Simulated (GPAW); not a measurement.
# ZrSe2 (P-3m1) in GPAW: settings compared, part 2 of 2

GPAW 26.7.0.

## Step 3: Band structure, r2SCAN

run.py

```python
from ase.dft.bandgap import bandgap
from ase.io import read, write
from ase.units import GPa
from gpaw import GPAW, PW

atoms = read('ZrSe2.xyz')

calc = GPAW(mode=PW(600),
            xc='MGGA_X_R2SCAN+MGGA_C_R2SCAN',
            kpts={'size': (8, 8, 5), 'gamma': True},
            occupations={'name': 'fermi-dirac', 'width': 0.05},
            nbands=24,
            convergence={'density': 1e-05, 'energy': 1e-05},
            maxiter=150,
            txt='gpaw.txt')
atoms.calc = calc
energy = atoms.get_potential_energy()
forces = atoms.get_forces()
stress = atoms.get_stress()
calc.write('gs.gpw')
write('result.traj', atoms)
print(f'Energy: {energy:.6f} eV')
print('Forces (eV/A):')
print(forces.round(4))
print('Stress (GPa):', (stress / GPa).round(3))
print('Fermi level:', round(calc.get_fermi_level(), 4), 'eV')
print(f'Gap: {bandgap(calc)[0]:.4f} eV, direct: {bandgap(calc, direct=True)[0]:.4f} eV')

path = atoms.cell.bandpath('GMKGALHA,LM,KH', npoints=80, eps=1e-4)
bs_calc = calc.fixed_density(kpts=path, symmetry='off', nbands=39,
                             convergence={'bands': 'CBM+6.0', 'eigenstates': 1e-6}, txt='bands.txt')
bs = bs_calc.band_structure()
bs.write('bs.json')
print(f'Gap on the path: {bandgap(bs_calc)[0]:.4f} eV')
```

ZrSe2.xyz

```xyz
3
Lattice="3.7980000000 0.0000000000 0.0000000000 -1.8990000000 3.2891644836 0.0000000000 0.0000000000 0.0000000000 6.1920000000" Properties=species:S:1:pos:R:3 pbc="T T T"
Zr     0.0000000000      0.0000000000      0.0000000000
Se     1.8990000002      1.0963881611      4.6440000000
Se    -0.0000000002      2.1927763225      1.5480000000
```

Potentials or basis: GPAW PAW data sets (gpaw-data 1.2.1), pw.

Launch:

```
OMP_NUM_THREADS=1 python run.py
```

gpaw.txt:

```text
__  _  _
 | _ |_)|_||  |
 |__||  | ||/\| - 26.7.0

Input parameters:
  mode=PW(ecut=600.0),
  convergence={'density': 1e-05, 'energy': 1e-05},
  kpts=MonkhorstPack(size=(8, 8, 5), gamma=True),
  maxiter=150,
  nbands=24,
  occupations=Occupations(name='fermi-dirac', width=0.05),
  xc=XC(name='MGGA_X_R2SCAN+MGGA_C_R2SCAN')

Diagonalizing LCAO Hamiltonian
Converting LCAO to pw mode

            Se

        Se

       Zr

Atoms  # Å, Bohr magnetons
|   | symbol |         x |        y |        z |    initial magnetic moments |
|---|--------|-----------|----------|----------|-----------------------------|
| 0 |     Zr |  0.000000 | 0.000000 | 0.000000 | ( 0.0000,  0.0000,  0.0000) |
| 1 |     Se |  1.899000 | 1.096388 | 4.644000 | ( 0.0000,  0.0000,  0.0000) |
| 2 |     Se | -0.000000 | 2.192776 | 1.548000 | ( 0.0000,  0.0000,  0.0000) |

Unit cell  # Å
| periodic |         x |        y |        z |  lengths |     angles |
|----------|-----------|----------|----------|----------|------------|
|      yes |  3.798000 | 0.000000 | 0.000000 | 3.798000 |  90.000000 |
|      yes | -1.899000 | 3.289164 | 0.000000 | 3.798000 |  90.000000 |
|      yes |  0.000000 | 0.000000 | 6.192000 | 6.192000 | 120.000000 |

Number of symmetries: 12
Symmetry operations  # r_c * U_cc + t_c -> r_c
|    | kind |            matrix            |
|----|------|------------------------------|
|  0 |  σ   |  1, 1, 0,  0,-1, 0,  0, 0, 1 |
|  1 |  S6  |  1, 1, 0, -1, 0, 0,  0, 0,-1 |
|  2 |  E   |  1, 0, 0,  0, 1, 0,  0, 0, 1 |
|  3 |  C2  |  1, 0, 0, -1,-1, 0,  0, 0,-1 |
|  4 |  C2  |  0, 1, 0,  1, 0, 0,  0, 0,-1 |
|  5 |  C3  |  0, 1, 0, -1,-1, 0,  0, 0, 1 |
|  6 |  S6  |  0,-1, 0,  1, 1, 0,  0, 0,-1 |
[... 145 lines left out ...]
|iter:   6| |  -48.678402 | -0.81 | -1.55 |
|iter:   7| |  -48.628528 | -2.10 | -1.58 |
|iter:   8| |  -48.633810 | -2.80 | -1.95 |
|iter:   9| |  -48.633729 | -4.00 | -2.69 |
|iter:  10| |  -48.633719c| -4.46 | -2.93 |
|iter:  11| |  -48.633709c| -5.96 | -3.37 |
|iter:  12| |  -48.633709c| -7.15 | -4.31 |
|iter:  13| |  -48.633709c| -7.47c| -4.64 |
|iter:  14| |  -48.633709c| -8.23c| -5.27c|

Converged in 14 steps
Energy contributions relative to reference atoms: (reference = -230100.635496)

Energy contributions:
  Kinetic:          19.147136
  Coulomb:         -21.073469
  Zero:              0.136293
  External:          0.000000
  Xc:              -46.843656
  Entropy:          -0.000026
  Spinorbit:         0.000000
  ----------------------------
  Free energy:     -48.633722
  Extrapolated:    -48.633709

dipole moment: (-6.938681, -12.018147, -22.624702)  # |e|*Ang

Fermi level: 5.716
Eigenvalues  # (at kpt = [0.000, 0.000, 0.000])
| band index |      eig [eV] | occ [0-2] |
|------------|---------------|-----------|
|          0 |       -45.789 |     2.000 |
|        ... |               |           |
|          4 |        -8.304 |     2.000 |
|          5 |        -6.986 |     2.000 |
|          6 |         0.631 |     2.000 |
|          7 |         2.529 |     2.000 |
|          8 |         2.529 |     2.000 |
|          9 |         5.299 |     2.000 |
[... 8 lines left out ...]
|         18 |        11.079 |     0.000 |
|         19 |        14.963 |     0.000 |
|        ... |               |           |
|         23 |        19.016 |     0.000 |

Gap: 0.717 eV
Transition (v -> c):
  (s=0, k=0, n=11, [0.00, 0.00, 0.00]) -> (s=0, k=39, n=12, [0.50, 0.50, 0.40])
Direct/indirect transitions are different
Direct gap: 1.353 eV
Transition at: (s=0, k=0, n=11, [0.00, 0.00, 0.00])

Forces  # eV/Ang
|        x |        y |        z |
|----------|----------|----------|
| -0.00000 |  0.00000 |  0.00000 |  # Zr   0
|  0.00000 |  0.00000 | -0.13336 |  # Se   1
| -0.00000 | -0.00000 |  0.13336 |  # Se   2

Stress tensor  # eV/Ang^3
|         x |         y |         z |
|-----------|-----------|-----------|
| -0.006388 |  0.000000 |  0.000000 |
|  0.000000 | -0.006388 |  0.000000 |
|  0.000000 |  0.000000 | -0.010447 |

# Writing to gs.gpw (mode='')
```

bands.txt:

```text
Diagonalizing LCAO Hamiltonian
Converting LCAO to pw mode
convergence criteria:
- Maximum integral of absolute [eigenst]ate change: 1e-06 eV^2 / valence electron
maximum number of iterations: 150

SCF iterations
|iter     | |      energy | eigst |  dens |
|---------|-|-------------|-------|-------|
[... 85 lines left out ...]
         [0.5       , 0.        , 0.08333333],
         [0.5       , 0.        , 0.        ],
         [0.33333333, 0.33333333, 0.        ],
         [0.33333333, 0.33333333, 0.08333333],
         [0.33333333, 0.33333333, 0.16666667],
         [0.33333333, 0.33333333, 0.25      ],
         [0.33333333, 0.33333333, 0.33333333],
         [0.33333333, 0.33333333, 0.41666667],
         [0.33333333, 0.33333333, 0.5       ]])),
  maxiter=150,
  nbands=39,
  occupations=Occupations(name='fermi-dirac', width=0.05),
  symmetry=Symmetry(point_group=False, time_reversal=False),
  xc=XC(name='MGGA_X_R2SCAN+MGGA_C_R2SCAN')
```

What came out:

```
Free energy             : -48.6337 eV
Pressure                : 1.2 GPa
Largest force           : 0.133 eV/Å
Band gap on the k mesh  : 0.72 eV, indirect (least direct gap 1.35 eV)
Band gap along the path : 0.68 eV, indirect (least direct gap 1.35 eV)
```

Forces in eV/Å, atoms in the order of the input:
```
Zr   0.000  0.000  0.000
Se   0.000  0.000 -0.133
Se   0.000  0.000  0.133
```

Levels at the corners of the path, in eV from the valence-band top:
| point | band 8 | band 9 | band 10 | band 11 | band 12 | band 13 | band 14 | band 15 | band 16 | band 17 |
| --- | --- | --- | --- | --- | --- | --- | --- | --- | --- | --- |
| Γ | -2.85 | -2.85 | -0.08 | -0.08 | -0.01 | 1.35 | 1.35 | 1.94 | 4.62 | 4.62 |
| M | -3.00 | -2.70 | -2.62 | -2.18 | -1.42 | 0.87 | 2.86 | 3.23 | 5.22 | 5.35 |
| K | -3.63 | -3.62 | -2.36 | -2.36 | -1.80 | 2.04 | 2.93 | 2.94 | 4.39 | 4.39 |
| Γ | -2.85 | -2.85 | -0.08 | -0.08 | -0.01 | 1.35 | 1.35 | 1.94 | 4.62 | 4.62 |
| A | -2.80 | -2.80 | -2.07 | -0.24 | -0.24 | 1.32 | 1.33 | 2.36 | 5.01 | 5.01 |
| L | -3.67 | -2.79 | -2.58 | -1.11 | -1.01 | 0.68 | 2.85 | 3.21 | 4.78 | 5.54 |
| H | -3.78 | -3.41 | -2.41 | -2.07 | -2.07 | 2.11 | 2.56 | 2.56 | 5.15 | 5.15 |
| A | -2.80 | -2.80 | -2.07 | -0.24 | -0.24 | 1.32 | 1.33 | 2.36 | 5.01 | 5.01 |
| L | -3.67 | -2.79 | -2.58 | -1.11 | -1.01 | 0.68 | 2.85 | 3.21 | 4.78 | 5.54 |
| M | -3.00 | -2.70 | -2.62 | -2.18 | -1.42 | 0.87 | 2.86 | 3.23 | 5.22 | 5.35 |
| K | -3.63 | -3.62 | -2.36 | -2.36 | -1.80 | 2.04 | 2.93 | 2.94 | 4.39 | 4.39 |
| H | -3.78 | -3.41 | -2.41 | -2.07 | -2.07 | 2.11 | 2.56 | 2.56 | 5.15 | 5.15 |

Caveat: the PAW data sets were made with another functional, which shifts forces and pressure a little.

## Step 4: Against experiment

Step 2. A measured gap of ZrSe2 is 1.2 eV (indirect; quoted in “Stress-Tuned Optical Transitions in Layered 1T-MX2 (M= Hf, Zr, Sn; X= S, Se) Crystals”, 2022, arxiv:2210.12074); the calculated 0.14 eV misses it by -1.06 eV. So large a miss can be the level of theory's own, or it may mean another phase, state or a wrong row. The value is that of LDA, without temperature or zero-point motion. Semilocal functionals fall short of measured gaps as a rule.

Step 3. A measured gap of ZrSe2 is 1.2 eV (indirect; quoted in “Stress-Tuned Optical Transitions in Layered 1T-MX2 (M= Hf, Zr, Sn; X= S, Se) Crystals”, 2022, arxiv:2210.12074); the calculated 0.68 eV misses it by -0.52 eV. Spin-orbit coupling on Se, Zr is left out. The value is that of r2SCAN, without temperature or zero-point motion.
